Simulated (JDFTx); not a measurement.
Si:

```xyz
2
Lattice="0.0000 2.7219 2.7219 2.7219 0.0000 2.7219 2.7219 2.7219 0.0000" Properties=species:S:1:pos:R:3 pbc="T T T"
Si    2.7219    2.7219    2.7219
Si    4.0828    4.0828    4.0828
```

Program: JDFTx 1.7.0 (patched build). Alike in all runs: task single point; no spin polarisation; cell as given; k mesh 8 × 8 × 8; smearing fermi-dirac 0.05 eV.

Order these runs on this cell by their pressure, lowest first.
A. level PBE; potentials or basis PseudoDojo-SR-PBE-0.5-standard; cutoff (eV) 490; density cutoff over wavefunction cutoff 4; SCF threshold on the energy 1e-08 Ha
B. level PBEsol; potentials or basis PseudoDojo-SR-PBEsol-0.4.1-standard; cutoff (eV) 490; density cutoff over wavefunction cutoff 8; SCF threshold on the energy 1e-09 Ha
C. level LDA; potentials or basis PseudoDojo-SR-LDA-0.4.1-standard; cutoff (eV) 435; density cutoff over wavefunction cutoff 8; SCF threshold on the energy 1e-09 Ha

C (-2.5 GPa), B (-0.6 GPa), A (1.3 GPa).

Timing: 3 timed runs behind this (inputs of 2 atoms) needed 10 to 25 s of wall time each, on one thread of Arm Neoverse N1 or Arm Neoverse V2. The hosts were shared, so the times are rough.
